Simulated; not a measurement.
**Ionic part of the dielectric constant of GaAs at 50 GPa, mode by mode**

The calculation used DFT LDA, scalar-relativistic, plane waves, PAW. Plane waves to 420 eV; Γ-centred k mesh 12×12×12; fixed occupations. No spin polarisation. Phonons by linear response, acoustic sum rule imposed.

The structure is cubic, space group F-43m (No. 216). Conventional cell: a = 5.030 Å, b = 5.030 Å, c = 5.030 Å, α = 90.00°, β = 90.00°, γ = 90.00°. Around Ga (site symmetry -43m) lie 4 As at 2.18 Å. Around As (site symmetry -43m) lie 4 Ga at 2.18 Å.

The real crystal has changed phase below this pressure. The run warned that the force constants aren't converged on this k mesh, so the frequencies and all that is formed from them are rough. The bands were filled as in an insulator; under compression the gap may have closed between mesh points.

The primitive cell has V = 31.81 Å³ and ε∞,yy = 10.610. Each polar mode adds Δε = (4.92064×10⁷/V)·S/ν² along y, with S its oscillator strength in e²/amu, ν in cm⁻¹ and V in Å³.

Question: From these modes, find each Δε and ε0,yy.
```tsv
ν (cm⁻¹)	S_yy (e²/amu)
393.9	0.0639
```

Answer:
```json
{"ν (cm⁻¹)": "393.9", "Δε": "0.64"}
```

The sum is 0.637, so ε0,yy = 11.25; the run's tensor has 11.25.

Question: Where do the longitudinal modes lie for a wave vector along y?

Answer: At 406 cm⁻¹. The Lyddane–Sachs–Teller product Π(ν_LO/ν_TO)² = 1.06 matches ε0/ε∞ = 1.06.

Cost: 1 run of about 2.1 core-minutes, on Intel Xeon Platinum 8488C (Sapphire Rapids) (shared hosts).

Static screening in this compressed zinc-blende lattice is overwhelmingly electronic: the polar mode adds only about 0.64 to an ε∞ of 10.610. GaAs is a largely covalent semiconductor with modest electronegativity contrast, so displacing the two sublattices against each other creates a limited dipole, while the polarisable valence electrons screen the resulting field strongly. Both effects keep the longitudinal and transverse branches close together.

The ionic term is also smaller than is familiar for GaAs at ambient pressure. Shortened bonds stiffen the transverse mode, and its frequency enters the denominator squared; a reduced dynamical charge, as expected when compression makes the bonding more covalent, probably contributes as well. A single volume can't separate these two influences.

Cubic symmetry makes the yy result representative of every direction. The Lyddane–Sachs–Teller agreement, however, shows only internal consistency: with one polar mode, both sides of the relation follow from the same oscillator strength, frequency and electronic dielectric constant, so it lends no independent support to their values.
